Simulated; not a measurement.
**GaN: Mg on a Ga site**

What does a Mg on a Ga site cost in GaN, and how do its neighbours move? It is set in a cell of 16 host atoms, in the charges 0, -1.

The COD entry's cell or inner coordinates are ideal or old and differ from later refinements, so a difference from it is no clean test against experiment.

Computed with an electronic-structure code (DFT PBE, scalar-relativistic, plane waves, PAW, unless a step's input says otherwise).

5 further runs of the same task are left out: 5 set aside as unsound or not needed.

## Step 1: The structure to begin with

The structure is hexagonal, space group P6_3mc (No. 186). The conventional cell has a = 3.218 Å, b = 3.218 Å, c = 5.243 Å, α = 90.00°, β = 90.00°, γ = 120.00°. Ga (site symmetry 3m) has 4 N at 1.97 to 1.98 Å as nearest neighbours. N (site symmetry 3m) is surrounded by 4 Ga at 1.97 to 1.98 Å.

As a file:

```
CELL_PARAMETERS angstrom
3.21843 0.00000 0.00000
-1.60921 2.78724 0.00000
0.00000 0.00000 5.24303
ATOMIC_POSITIONS crystal
Ga 0.33333 0.66667 0.99913
Ga 0.66667 0.33333 0.49913
N 0.33333 0.66667 0.37587
N 0.66667 0.33333 0.87587
```

This cell was relaxed beforehand with the same method: volume 11.76 Å³/atom, gap on the mesh 1.71 eV.

The host's static dielectric tensor, from an earlier linear-response run, has a mean of 10.89.

The perfect supercell (rows 0 0 -1; 0 2 0; 2 0 0 in vectors of this cell) comes from an earlier run at this level (16 atoms, E(σ→0) -33343.3189 eV, gap 1.71 eV on its own mesh).

## Step 2: Making the defect

The atom at (0.001, 0.333, 0.167) of the supercell is replaced. The other atoms start on their ideal sites. Its neighbours are 3 N at 1.97 Å, 1 N at 1.98 Å.

## Step 3: Charge state 0

Contents of input.yaml:

```yaml
crystal:
  lattice:
    - [0.0, 0.0, -5.243030492]
    - [-3.2184289239, 5.5744824167, 0.0]
    - [6.4368578478, 0.0, 0.0]
  atoms:
    - { symbol: Mg, position: [0.0008683119, 0.3333333333, 0.1666666667], spin: 0.2 }
    - { symbol: Ga, position: [0.0008683119, 0.8333333333, 0.1666666667] }
    - { symbol: Ga, position: [0.0008683119, 0.3333333333, 0.6666666667] }
    - { symbol: Ga, position: [0.0008683119, 0.8333333333, 0.6666666667] }
    - { symbol: Ga, position: [0.5008683119, 0.1666666667, 0.3333333333] }
    - { symbol: Ga, position: [0.5008683119, 0.6666666667, 0.3333333333] }
    - { symbol: Ga, position: [0.5008683119, 0.1666666667, 0.8333333333] }
    - { symbol: Ga, position: [0.5008683119, 0.6666666667, 0.8333333333] }
    - { symbol: "N", position: [0.6241316881, 0.3333333333, 0.1666666667], spin: 0.2 }
    - { symbol: "N", position: [0.6241316881, 0.8333333333, 0.1666666667] }
    - { symbol: "N", position: [0.6241316881, 0.3333333333, 0.6666666667] }
    - { symbol: "N", position: [0.6241316881, 0.8333333333, 0.6666666667] }
    - { symbol: "N", position: [0.1241316881, 0.1666666667, 0.3333333333], spin: 0.2 }
    - { symbol: "N", position: [0.1241316881, 0.6666666667, 0.3333333333], spin: 0.2 }
    - { symbol: "N", position: [0.1241316881, 0.1666666667, 0.8333333333], spin: 0.2 }
    - { symbol: "N", position: [0.1241316881, 0.6666666667, 0.8333333333] }
  host:
    lattice:
      - [3.2184289239, 0.0, 0.0]
      - [-1.6092144619, 2.7872412084, 0.0]
      - [0.0, 0.0, 5.243030492]
    atoms:
      - { symbol: Ga, position: [0.3333333333, 0.6666666667, -0.0008683119] }
      - { symbol: Ga, position: [0.6666666667, 0.3333333333, 0.4991316881] }
      - { symbol: "N", position: [0.3333333333, 0.6666666667, 0.3758683119] }
      - { symbol: "N", position: [0.6666666667, 0.3333333333, 0.8758683119] }
basis:
  ecutwfc: 420
  xc_grid: 2
kpoints:
  mp_grid: { grid: [3, 3, 3], shift: [0.0, 0.0, 0.0] }
hamiltonian:
  xc: pbe
scf:
  occupations: { method: gaussian, width: 0.01 }
output:
  forces: true
  stress: false
  eigenvalues: true
  populations: true
  charged_corrections:
    defect_position: [0.00086831, 0.33333333, 0.16666667]
    epsilon: [[10.4942, 0.0, 0.0], [0.0, 10.4942, 0.0], [0.0, 0.0, 11.6904]]
  write_density: true
  write_potential: true
  elf: true
  volumetric_format: npy
magnetization:
  spin_polarized: true
relax:
  adjacent_minimum: "off"
  f_tol: 0.025
  max_steps: 45
```

On the command line:

```sh
$ dft run input.yaml --threads 2 --pin off --max-ram 5120MiB --backend cpu --events-out ev --progress --plain --runs-dir out
```

The log of the run (excerpt; [...] marks lines left out):

```text
Warning: RAYON_NUM_THREADS=2 ignored (pool sized by the plan → 2); use --threads N
[...]
Pseudopotentials: kind: paw
Pseudopotential: Mg, paw, valence charge 10, recommended cutoff 420 eV (normal), Mg.paw
Pseudopotential: Ga, paw, valence charge 13, recommended cutoff 420 eV (normal), Ga.paw
Pseudopotential: N, paw, valence charge 5, recommended cutoff 420 eV (normal), N.paw
Functional definition: PBE
[...]
Crystal: 16 atoms, lattice volume = 188.131 Å³
Basis set: ecut = 420 eV, 3713 PW (Γ), exchange–correlation on 72×90×90 points (8 copies of the dense FFT grid, shifted against one another)
Bands: 87, of which v1, the nominal top of the filled ones, is band 71 counted from 1 (70 counted from 0)
Symmetry: 6 space group operations
Space group: P3m1 (ITA 156), of the structure as read, at distance tolerance 5.7e-5 Å
Magnetic group: BNS 156.49 (UNI 1279), of the structure as read, at distance tolerance 5.7e-5 Å
k-points: 7 of 27 (time reversal used)
[...]
Starting moments: Σ|m| = 1 μB on 5 of 16 sites
[...]
SCF iter   1: F=—  HF=-31487.932718 eV  |F-HF|=—  |Δ(HF+E_count)|=         —  Δρ=5.24e-2 (↑4.78e-2 ↓5.24e-2)  dr2=1.91e1  dr2_m=1.22e-1  M=0.407 μB ∫|m|=0.501 μB  β_m=0.30  ethr=3.10e-3  ⟨swp⟩=6.0  Hψ=4756  notcnv=0  defer=4
[...]
spin=Collinear: Resta preconditioning applied to the charge; magnetization (m = ρ↑ − ρ↓) channel mixes plain (no charge-response kernel on spin).
[...]
spin-set hold released at iteration 7 (site moments contracting): the magnetisation degrees of freedom join the quasi-Newton model from the next iteration; the mixer history was flushed
[...]
at 5 of the mixer's solves, the last at iteration 19, it left a direction of its history that read negative out of its fit and stepped the other way along it
[...]
relax step   1: F+E_penalty+E_count = -31482.83666236 eV  Δ(F+E_penalty+E_count) = +0.000e0 eV  max|allowed force component| = 1.424e0 eV/Å  Δτ_max = 0.0000 Å  (23 SCF iters, dr2 threshold 1.56e-5 eV, accepted)
[...]
relax step   2: F+E_penalty+E_count = -31483.01024800 eV  Δ(F+E_penalty+E_count) = -1.736e-1 eV  max|allowed force component| = 6.767e-1 eV/Å  Δτ_max = 0.0388 Å  (6 SCF iters, dr2 threshold 1.00e-4 eV, accepted)
[...]
spin=Collinear: Resta preconditioning applied to the charge; magnetization (m = ρ↑ − ρ↓) channel mixes plain (no charge-response kernel on spin).
[...]
SCF iter   5: F=—  HF=-31483.071231 eV  |F-HF|=—  |Δ(HF+E_count)|=   3.19e-5  Δρ=8.05e-5 (↑8.05e-5 ↓7.43e-5)  dr2=4.94e-5  dr2_m=1.35e-7  M=0.036 μB ∫|m|=0.042 μB  β_m=0.65  ethr=1.77e-7  ⟨swp⟩=2.0  Hψ=1373  notcnv=0  defer=148
```

## Step 4: More of the same log: Mg on a Ga site (b), charge +0, atoms relaxed at the host's cell

Output, continued (excerpt; [...] marks lines left out):

```text
SCF iter   6: F=-31483.071221 eV  HF=-31483.071224 eV  |F-HF|=2.64e-6  |Δ(HF+E_count)|=   7.07e-6  Δρ=3.08e-5 (↑2.92e-5 ↓3.08e-5)  dr2=6.60e-6  dr2_m=1.20e-8  M=0.036 μB ∫|m|=0.042 μB  ethr=2.03e-8  ⟨swp⟩=16.1  Hψ=11801  notcnv=0
the starting moments were not kept: the SCF closed with an absolute magnetisation of 4.1e-2 μB, where they sum to 1 μB in size (5 sites). That is at most 0.1 of that sum.
[...]
relax step   3: F+E_penalty+E_count = -31483.07122132 eV  Δ(F+E_penalty+E_count) = -6.097e-2 eV  max|allowed force component| = 3.187e-2 eV/Å  Δτ_max = 0.0540 Å  (6 SCF iters, dr2 threshold 2.86e-5 eV, accepted)
[...]
relax step   4: F+E_penalty+E_count = -31483.07122405 eV  Δ(F+E_penalty+E_count) = -2.725e-6 eV  max|allowed force component| = 3.151e-2 eV/Å  Δτ_max = 0.0000 Å  (5 SCF iters, accepted)
[...]
    - { symbol: N, position: [0.12848143270524154, 0.16015152198759833, 0.3398484780124017] }
    - { symbol: N, position: [0.12848143270524154, 0.6796969560248033, 0.33984847801240164] }
    - { symbol: N, position: [0.12848143270524154, 0.16015152198759833, 0.8203030439751966] }
    - { symbol: N, position: [0.12554577771603906, 0.6666666666666666, 0.8333333333333333] }
--- Löwdin populations: 16 sites ---
  site symbol       q [e]    m [muB]
     0     Mg      8.3945    -0.0001
     1     Ga     12.2744    -0.0004
     2     Ga     12.2744    -0.0004
     3     Ga     12.2744    -0.0004
     4     Ga     12.2739    -0.0005
     5     Ga     12.2739    -0.0005
     6     Ga     12.2739    -0.0005
     7     Ga     12.2356    -0.0004
     8      N      5.8937     0.0091
     9      N      5.7161     0.0040
    10      N      5.7161     0.0040
    11      N      5.7161     0.0040
    12      N      5.8697     0.0048
    13      N      5.8697     0.0048
    14      N      5.8697     0.0048
    15      N      5.7157     0.0034
  spilling = 0.002540 (of n_electrons = 141.000000)
```

Run time: 94 s. Hardware: 2 threads of Intel Xeon Platinum 8259CL at 2.50GHz (Skylake/Cascade Lake), shared host; peak memory 0.74 GiB.

The steps of the relaxation:

```
step  energy from step 1 (eV/cell)  largest force component (eV/Å)
   1                        0.0000                          1.4244
   2                       -0.1736                          0.6767
   3                       -0.2346                          0.0319
   4                       -0.2346                          0.0315
   5                       -0.2350                          0.0059
```

Step 1 is the start. Step 4 solves the same geometry again.

The atom that moved most is N9, by 0.09 Å.

The maps below use the cell's axes, with the origin moved to put the defect at the centre.

Density in a lattice plane of the grid's cell (edges 5.24 and 6.44 Å, at 0.483 of the third edge), which holds Mg and Ga and N.

Ten even steps from '0' (0.06 e/Å³) to '9' (41.96 e/Å³):
```
00000000013300000000
00000000000000000000
00000000000000000000
00000000000000000000
00000000000000000000
00000000000000000000
00000000000000000000
00000000000000000000
00000000012200000000
00000000026510000000
00000000013200000000
00000000000000000000
00000000000000000000
00000000000000000000
00000000000000000000
00000000000000000000
00000000000000000000
00000000000000000000
00000000013300000000
00000000039920000000
```
Columns run along the first of these edges and rows up along the second, over one cell in 20 and 20 even steps from the bottom left corner. Atoms in the plane (fractional): Mg at (0.52, 0.50), Ga at (0.52, 1.00), N at (0.13, 0.50), N at (0.14, 0.00).

ELF in the same plane.

Ten even steps from '0' (0.02) to '9' (0.88):
```
88657983100001110015
68998863211122210013
34676531112234431112
22222100124566642111
22111000025777653212
22222100024677653111
35666531000134431112
78888872012210110025
98558982143441000037
96117982242242000147
98558982243441000037
78889872012210110025
45666531000124431112
22222100014677652111
22111000025777653212
22222100124566643111
34676531112234431112
68998863211122210013
88757983100001110015
87204983102001210015
```
Columns run along the first of these edges and rows up along the second, over one cell in 20 and 20 even steps from the bottom left corner. Atoms in the plane (fractional): Mg at (0.52, 0.50), Ga at (0.52, 1.00), N at (0.13, 0.50), N at (0.14, 0.00).

Both are smooth fields of the valence electrons: close to the nuclei they are not physical.

The highest ELF values outside the cores: 0.89 on the N–Mg line, 0.7 Å from N; 0.87 in the shell around N, 0.7 Å from N; 0.86 on the N–Ga line, 0.7 Å from N.

## Step 5: Charge state -1

The start is the relaxed geometry of the nearest charge, nudged a little.

Contents of input.yaml:

```yaml
crystal:
  lattice:
    - [0.0, 0.0, -5.243030492]
    - [-3.2184289239, 5.5744824167, 0.0]
    - [6.4368578478, 0.0, 0.0]
  atoms:
    - { symbol: Mg, position: [-4.74978e-05, 0.3333333333, 0.1666666667] }
    - { symbol: Ga, position: [0.0019906202, 0.8343498246, 0.1686996492] }
    - { symbol: Ga, position: [0.0019906202, 0.3313003508, 0.6656501754] }
    - { symbol: Ga, position: [0.0019906202, 0.8343498246, 0.6656501754] }
    - { symbol: Ga, position: [0.4978790367, 0.1665512282, 0.3334487718] }
    - { symbol: Ga, position: [0.4978790367, 0.6668975435, 0.3334487718] }
    - { symbol: Ga, position: [0.4978790367, 0.1665512282, 0.8331024565] }
    - { symbol: Ga, position: [0.502508538, 0.6666666667, 0.8333333333] }
    - { symbol: "N", position: [0.6078460048, 0.3333333333, 0.1666666667] }
    - { symbol: "N", position: [0.6263646362, 0.8329268741, 0.1658537481] }
    - { symbol: "N", position: [0.6263646362, 0.3341462519, 0.6670731259] }
    - { symbol: "N", position: [0.6263646362, 0.8329268741, 0.6670731259] }
    - { symbol: "N", position: [0.1284814327, 0.160151522, 0.339848478] }
    - { symbol: "N", position: [0.1284814327, 0.679696956, 0.339848478] }
    - { symbol: "N", position: [0.1284814327, 0.160151522, 0.820303044] }
    - { symbol: "N", position: [0.1255457777, 0.6666666667, 0.8333333333] }
  host:
    lattice:
      - [3.2184289239, 0.0, 0.0]
      - [-1.6092144619, 2.7872412084, 0.0]
      - [0.0, 0.0, 5.243030492]
    atoms:
      - { symbol: Ga, position: [0.3333333333, 0.6666666667, -0.0008683119] }
      - { symbol: Ga, position: [0.6666666667, 0.3333333333, 0.4991316881] }
      - { symbol: "N", position: [0.3333333333, 0.6666666667, 0.3758683119] }
      - { symbol: "N", position: [0.6666666667, 0.3333333333, 0.8758683119] }
total_charge: -1
basis:
  ecutwfc: 420
  xc_grid: 2
kpoints:
  mp_grid: { grid: [3, 3, 3], shift: [0.0, 0.0, 0.0] }
hamiltonian:
  xc: pbe
scf:
  occupations: { method: gaussian, width: 0.01 }
output:
  forces: true
  stress: false
  eigenvalues: true
  charged_corrections:
    defect_position: [0.00086831, 0.33333333, 0.16666667]
    epsilon: [[10.4942, 0.0, 0.0], [0.0, 10.4942, 0.0], [0.0, 0.0, 11.6904]]
  write_density: true
  write_potential: true
  elf: true
  volumetric_format: npy
relax:
  adjacent_minimum: "off"
  f_tol: 0.025
  max_steps: 45
```

On the command line:

```sh
$ dft run input.yaml --threads 2 --pin off --max-ram 5120MiB --backend cpu --events-out ev --progress --plain --runs-dir out
```

The log of the run (excerpt; [...] marks lines left out):

```text
Warning: RAYON_NUM_THREADS=2 ignored (pool sized by the plan → 2); use --threads N
[...]
[... 5 set-up lines as earlier in the session ...]
[...]
Crystal: 16 atoms, lattice volume = 188.131 Å³
Basis set: ecut = 420 eV, 3713 PW (Γ), exchange–correlation on 72×90×90 points (8 copies of the dense FFT grid, shifted against one another)
Bands: 87, of which v1, the nominal top of the filled ones, is band 71 counted from 1 (70 counted from 0)
[... 2 set-up lines as earlier in the session ...]
k-points: 7 of 27 (time reversal used)
[...]
relax step   1: F+E_penalty+E_count = -31474.15050777 eV  Δ(F+E_penalty+E_count) = +0.000e0 eV  max|allowed force component| = 3.632e-1 eV/Å  Δτ_max = 0.0000 Å  (7 SCF iters, dr2 threshold 1.56e-5 eV, accepted)
[...]
relax step   3: F+E_penalty+E_count = -31474.18151972 eV  Δ(F+E_penalty+E_count) = -3.522e-3 eV  max|allowed force component| = 2.920e-2 eV/Å  Δτ_max = 0.0066 Å  (5 SCF iters, dr2 threshold 9.66e-7 eV, accepted)
[...]
relax step   4: F+E_penalty+E_count = -31474.18168269 eV  Δ(F+E_penalty+E_count) = -1.630e-4 eV  max|allowed force component| = 1.387e-2 eV/Å  Δτ_max = 0.0008 Å  (4 SCF iters, accepted)
SCF converged after 4 iterations
Free energy (F): -31474.181683 eV
[...]
E sigma→0 (E₀):  -31474.181683 eV
Fermi energy:    9.981100 eV
[...]
--- Forces (eV/Å), atoms counted from 1 ---
  atom   1  Mg     0.00000000     0.00000000    -0.00651580
  atom   2  Ga    -0.00326131    -0.00188292    -0.00802655
  atom   3  Ga     0.00000000     0.00376584    -0.00802655
  atom   4  Ga     0.00326131    -0.00188292    -0.00802655
```

## Step 6: More of the same log: Mg on a Ga site (b), charge -1, atoms relaxed at the host's cell

Output, continued (excerpt; [...] marks lines left out):

```text
  atom   5  Ga     0.00254418    -0.00146888    -0.01383019
  atom   6  Ga     0.00000000     0.00293776    -0.01383019
  atom   7  Ga    -0.00254418    -0.00146888    -0.01383019
  atom   8  Ga     0.00000000     0.00000000    -0.00670460
  atom   9  N      0.00000000     0.00000000     0.01094700
  atom  10  N      0.00139862     0.00080749     0.00980256
  atom  11  N      0.00000000    -0.00161498     0.00980256
  atom  12  N     -0.00139862     0.00080749     0.00980256
[...]
--- Charged-cell corrections in eV (Makov–Payne, q = -1.000 e, ε = [10.494, 10.494, 11.690]) ---
  F (periodic)     = -31474.181683  (uncorrected; the corrections below are reported, never added to it)
[...]
  F Makov-Payne    = -31473.854980  (F + E_corr1; no measured alignment; for a localised charge, not one spread in a band: unchecked)
[...]
    - { symbol: Ga, position: [0.4959132661534302, 0.6654167587029444, 0.3327083793514722] }
    - { symbol: Ga, position: [0.4959132661534302, 0.16729162064852782, 0.8345832412970556] }
    - { symbol: Ga, position: [0.5030528846980821, 0.6666666666666666, 0.8333333333333333] }
    - { symbol: N, position: [0.6084921322723542, 0.3333333333333333, 0.16666666666666669] }
    - { symbol: N, position: [0.6265498720696216, 0.8330915443987226, 0.16618308879744526] }
    - { symbol: N, position: [0.6265498720696216, 0.3338169112025547, 0.6669084556012773] }
    - { symbol: N, position: [0.6265498720696216, 0.8330915443987226, 0.6669084556012772] }
    - { symbol: N, position: [0.1266265368436709, 0.1618232168604638, 0.33817678313953625] }
    - { symbol: N, position: [0.1266265368436709, 0.6763535662790724, 0.3381767831395362] }
    - { symbol: N, position: [0.1266265368436709, 0.1618232168604638, 0.8236464337209277] }
    - { symbol: N, position: [0.12578893767997637, 0.6666666666666666, 0.8333333333333333] }
```

Run time: 26 s. Hardware: 2 threads of Intel Xeon Platinum 8259CL at 2.50GHz (Skylake/Cascade Lake), shared host; peak memory 0.68 GiB.

Relaxation path:

```
step  energy from step 1 (eV/cell)  largest force component (eV/Å)
   1                        0.0000                          0.3632
   2                       -0.0275                          0.1243
   3                       -0.0310                          0.0292
   4                       -0.0312                          0.0139
```

Step 1 is the start.

The largest move, 0.02 Å, is shared by several atoms, Ga3 among them.

For the maps the cell is shifted so that the defect's site lies at its middle.

Density in a lattice plane of the grid's cell (edges 5.24 and 6.44 Å, at 0.510 of the third edge), which holds Mg and Ga and N.

Ten even steps from '0' (0.06 e/Å³) to '9' (42.87 e/Å³):
```
00000000033100000000
00000000000000000000
00000000000000000000
00000000000000000000
00000000000000000000
00000000000000000000
00000000000000000000
00000000000000000000
00000000022100000000
00000000155200000000
00000000023100000000
00000000000000000000
00000000000000000000
00000000000000000000
00000000000000000000
00000000000000000000
00000000000000000000
00000000000000000000
00000000023100000000
00000000179300000000
```
Columns run along the first of these edges and rows up along the second, over one cell in 20 and 20 even steps from the bottom left corner. Atoms in the plane (fractional): Mg at (0.48, 0.50), Ga at (0.49, 1.00), N at (0.09, 0.50), N at (0.11, 0.00).

ELF in the same plane.

Ten even steps from ' ' (0.03) to '@' (0.87):
```
@@##++**@@%%==::        ..::..    ..==##
%%@@@@@@%%##--::::......::::::..  ..--**
==**####++--::....::::--====--::......--
::::::--::..  ..::--++**##**++--::....::
::......        ::++##%%%%##**==::..::::
::::::::....    ..==**%%%%##**--::....::
==******++==..      ..--++++==::....::--
%%@@@@@@%%##--    ::::..  ......  ..==##
@@**++%%@@@@--..--======::        ::**%%
%%--..**@@@@--..==::::==--        --**%%
@@**++%%@@@@--..====--==::        ::**%%
@@@@@@@@@@%%--  ..::::..  ....    ..==##
++**####**==..      ..::==++==::....::--
::::::::::..    ..==**%%%%##**--::....::
::......        ::++##%%%%##**==::..::::
::::::::....  ..::==++**##**++--::....::
==++****++--......::----====--::......::
%%@@@@@@%%**--::::....::::::::..  ..--++
@@%%++**@@%%==::..      ..::..    ..==##
%%==  ::%%@@++..    ::  ..::..    ..==##
```
Columns run along the first of these edges and rows up along the second, over one cell in 20 and 20 even steps from the bottom left corner. Atoms in the plane (fractional): Mg at (0.48, 0.50), Ga at (0.49, 1.00), N at (0.09, 0.50), N at (0.11, 0.00).

Both are smooth fields of the valence electrons: close to the nuclei they are not physical.

Outside the cores ELF peaks at 0.89 on the N–Mg line, 0.8 Å from N; 0.85 on the N–Ga line, 0.7 Å from N; 0.85 in the shell around N, 0.6 Å from N.

## Step 7: Formation energy and levels

| charge | E(defect cell) - E(host) (eV) | image and alignment correction (eV) | over the neutral state, Fermi level at the valence top (eV) | formation energy (eV) | moment over the host's (μB) | largest move (Å) | neighbours |
| --- | --- | --- | --- | --- | --- | --- | --- |
| 0 | 1860.247 | 0.000 | 0.000 | 1.03 | 0.04 | 0.09 | 3 N at 2.04 Å, 1 N at 2.06 Å |
| -1 | 1869.137 | 0.666 | 0.295 | 1.32 | 0.00 | 0.09 | 3 N at 2.02 Å, 1 N at 2.06 Å |

Atoms are taken from and returned to the elements' standard states: Ga -3783.020 eV, Mg -1923.801 eV an atom at this level. Charged cells are corrected for image charges with the static dielectric tensor and aligned with the host's potential at far atoms (dft place-levels); the valence top of the host lies at 9.261 eV on the runs' scale, and no band-filling term is added.

```
Fermi level (eV)  charge 0  charge -1
            0.00      1.03       1.32
            0.43      1.03       0.90
            0.86      1.03       0.47
            1.28      1.03       0.04
            1.71      1.03      -0.39
```

## Step 8: Outcome

```
                                                  quantity                         value
                                 formation energy, neutral                       1.03 eV
                                           moment, neutral                       0.04 μB
nearest atoms after relaxation, one image of each, neutral  3 N at 2.04 Å, 1 N at 2.06 Å
                        level (0/-1) above the valence top                       0.30 eV
```

In words: Forming the neutral defect takes 1.03 eV with the elements as reservoirs. The neutral defect adds no moment in this cell, where a carrier can spread over band states. Among the charges computed the stable one is 0 at the valence top, changing to -1 at 0.30 eV, in a gap of 1.71 eV. The alignment term, up to 0.34 eV here, is marked as doubtful by the program in a cell of this size. Levels are placed in the host's Kohn-Sham gap, which is usually too small at this level and squeezes them. With 16 host sites the defect feels its images, so energies are good to tenths of an eV at best. A distortion of lower symmetry was not tried. Where the defect's electrons or holes spill into a band, band filling in so small a cell adds more. Starting moments were lost in some runs.
